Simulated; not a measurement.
Ba3MgTa2O9, one structure, two calculations

Cell: an entry of the Crystallography Open Database (COD), ions relaxed with PBE at fixed cell.

Space group P-3m1 (No. 164); a = 5.7738, c = 7.0938 Å, γ = 120.00°.

```csv
site,Wyckoff,site symmetry,x,y,z
Ba1,2d,3m.,0.3333,0.6667,0.6636
Ba3,1a,-3m.,0.0000,0.0000,0.0000
Mg,1b,-3m.,0.0000,0.0000,0.5000
Ta,2d,3m.,0.3333,0.6667,0.1774
O7,3e,.2/m.,0.5000,0.0000,0.0000
O10,6i,.m.,0.1711,0.3422,0.3257
```

One atom of each set is listed.

First run. Computed with an electronic-structure code: DFT, PBE, plane waves and PAW, scalar-relativistic, 420 eV cutoff, Γ-centred 5×5×4 k-points, Fermi–Dirac smearing 0.02 eV.

```tsv
site	V_zz (10²¹ V/m²)	η
Ba1	0.78	0.00
Ba3	-1.07	0.00
Mg	-0.13	0.00
Ta	3.21	0.00
O7	2.17	0.03
O10	0.43	0.65
```

Second run. The same atoms and settings, except that the functional is r2SCAN and the cutoff is 500 eV.

Problem. What does the second run give?

Solution. 

```
site   V_zz     η  change of V_zz
 Ba1   0.87  0.00           +0.09
 Ba3  -1.18  0.00           -0.11
  Mg  -0.13  0.00            0.00
  Ta   3.13  0.00           -0.08
  O7   2.42  0.04           +0.25
 O10   0.54  0.30           +0.11
```

The largest change of V_zz is on O7, from 2.17 to 2.42. In per cent, |V_zz| changes by +10 to +12 on Ba, -3 on Ta, +11 on O (all sites that start above 0.5). Where |V_zz| stays above 0.1, η moves most on O10, from 0.65 to 0.30.

Without spin–orbit coupling the gradients at and beside Ta can be off by some per cent, at some sites by more. With these PAW files V_zz is typically within 2 to 3 % of all-electron values, but misses above 10 % occur on Ta.
For the second run: The largest force is 0.3 eV/Å, so the atoms aren't at the calculated equilibrium and relaxing them would move these values.

Timing: of two timed runs behind this (inputs of 15 atoms), the shorter needed 51 s of wall time and the longer 74 s, on one thread of Arm Neoverse V2. Launch command: `dft run input.yaml --threads 1 --pin off --max-ram 2560MiB --backend cpu --events-out ev --progress --plain --runs-dir out`. The hosts were shared, and the program was a development build.
